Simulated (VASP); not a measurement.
# TlCl: optical spectrum of independent particles, by functional and spin-orbit coupling

TlCl, Pm-3m (no. 221), 2 atoms in the cell.

| Functional | Spin-orbit coupling | ε at zero frequency, electronic | Refractive index at 1064 nm | Direct gap on the mesh (eV) | Time (s) |
|---|---|---|---|---|---|
| PBE | no | 5.71 | 2.44 | 2.08 | 5.8 |
| LDA | no | 6.14 | 2.55 | 1.84 | 5.5 |
| PBEsol | no | 5.95 | 2.50 | 1.94 | 6.4 |
| r2SCAN | no | 5.08 | 2.29 | 2.51 | 28 |
| TB-mBJ | no | 4.34 | 2.11 | 3.17 | 49 |
| SCAN | no | 5.18 | 2.32 | 2.45 | 29 |
| PBE | yes | 5.89 | 2.49 | 1.96 | 24 |
| TB-mBJ | yes | 4.44 | 2.14 | 3.02 | 224 |

Limits: rows 1, 2, 3, 4, 5, 6: spin-orbit coupling is left out, which can matter with atoms this heavy; the pull between electron and hole is left out; rows 1, 2, 3, 4, 6, 7: the onset follows the functional's gap, which semilocal functionals usually make too small.

## Input of the first row

INCAR:
```
PREC = Accurate
ENCUT = 300
ISMEAR = 0
SIGMA = 0.02
EDIFF = 1E-7
LASPH = T
KPAR = 4
LWAVE = T
LCHARG = F
LOPTICS = T
ALGO = Normal
NBANDS = 26
NEDOS = 2000
CSHIFT = 0.1
GGA = PE
```

KPOINTS:
```
k-points
0
Gamma
  12 12 12
```

POSCAR:
```
TlCl
1.0
    3.8340000000      0.0000000000      0.0000000000
    0.0000000000      3.8340000000      0.0000000000
    0.0000000000      0.0000000000      3.8340000000
Tl Cl
1 1
Direct
    0.0000000000      0.0000000000      0.0000000000
    0.5000000000      0.5000000000      0.5000000000
```

Commands:
```
cat potpaw_PBE.64/Tl_d/POTCAR potpaw_PBE.64/Cl/POTCAR > POTCAR
mpirun -np 4 vasp_std > vasp.out
```

Changes of row 7 against the first:
```
- NBANDS = 26
+ NBANDS = 52
+ LSORBIT = True
+ MAGMOM = 6*0
+ GGA_COMPAT = False
- mpirun -np 4 vasp_std > vasp.out
+ mpirun -np 4 vasp_ncl > vasp.out
```

VASP 6.6.1 took 5.8 s on 4 cores (Intel Xeon 6975P-C (Granite Rapids)), a shared host.
